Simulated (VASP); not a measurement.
Here is a VASP 6.6.1 calculation.

File POSCAR:

```
MgSe
1.0
    0.0000000000      2.7255000000      2.7255000000
    2.7255000000      0.0000000000      2.7255000000
    2.7255000000      2.7255000000      0.0000000000
Se Mg
1 1
Direct
    0.5000000000      0.5000000000      0.5000000000
    0.0000000000      0.0000000000      0.0000000000
```

Contents of INCAR.step1:

```
SYSTEM = MgSe
PREC = Accurate
ENCUT = 600
EDIFF = 1E-5
ISMEAR = 0
SIGMA = 0.02
LREAL = .FALSE.
LASPH = .TRUE.
NELM = 80
ALGO = Normal
LWAVE = .TRUE.
LCHARG = .FALSE.
GGA = PE
KPAR = 4
```

INCAR.step2

```
SYSTEM = MgSe
PREC = Accurate
ENCUT = 600
EDIFF = 1E-6
ISMEAR = 0
SIGMA = 0.02
LREAL = .FALSE.
LASPH = .TRUE.
NELM = 80
ALGO = Normal
ISIF = 3
LWAVE = .FALSE.
LCHARG = .FALSE.
GGA = PE
LHFCALC = .TRUE.
HFSCREEN = 0.2
PRECFOCK = Fast
IBRION = 2
NSW = 40
EDIFFG = -0.01
ISTART = 1
KPAR = 4
```

File KPOINTS:

```
regular mesh
0
G
  6 6 6
  0 0 0
```

Potentials or basis: VASP PAW PBE potentials, release 64 (Se, Mg).

The run is started by

```sh
$ cat potpaw_PBE.64/Se/POTCAR potpaw_PBE.64/Mg/POTCAR > POTCAR
$ cp INCAR.step1 INCAR
$ mpirun -np 4 vasp_std > vasp.out
$ cp INCAR.step2 INCAR
$ mpirun -np 4 vasp_std > vasp.out
```

Problem. Estimate the relaxed volume.

Solution. 20.33 Å³/atom.

Problem. Estimate the space group after relaxing (to 0.05 Å).

Solution. Fm-3m (No. 225).

Problem. Predict the band gap on the k mesh.

Solution. 2.66 eV, indirect (least direct gap 3.57 eV).

Final structure:
```cif
data_structure
_symmetry_space_group_name_H-M 'P 1'
_symmetry_Int_Tables_number 1
_cell_length_a 3.8595
_cell_length_b 3.8595
_cell_length_c 3.8595
_cell_angle_alpha 60.000
_cell_angle_beta 60.000
_cell_angle_gamma 60.000
_cell_volume 40.65
loop_
_atom_site_label
_atom_site_type_symbol
_atom_site_fract_x
_atom_site_fract_y
_atom_site_fract_z
_atom_site_occupancy
Se1 Se 0.50000 0.50000 0.50000 1
Mg1 Mg 0.00000 0.00000 0.00000 1
```

Caveat: the PAW data sets were made with another functional, which shifts forces and pressure a little. Zero-point motion and thermal expansion aren't in these numbers.

Time and hardware: the HSE06 cell relaxation behind this (2 atoms in its input) needed 94 s of wall time on 4 MPI ranks of Intel Xeon Platinum 8488C (Sapphire Rapids). The host was shared with other jobs, which can slow a run.
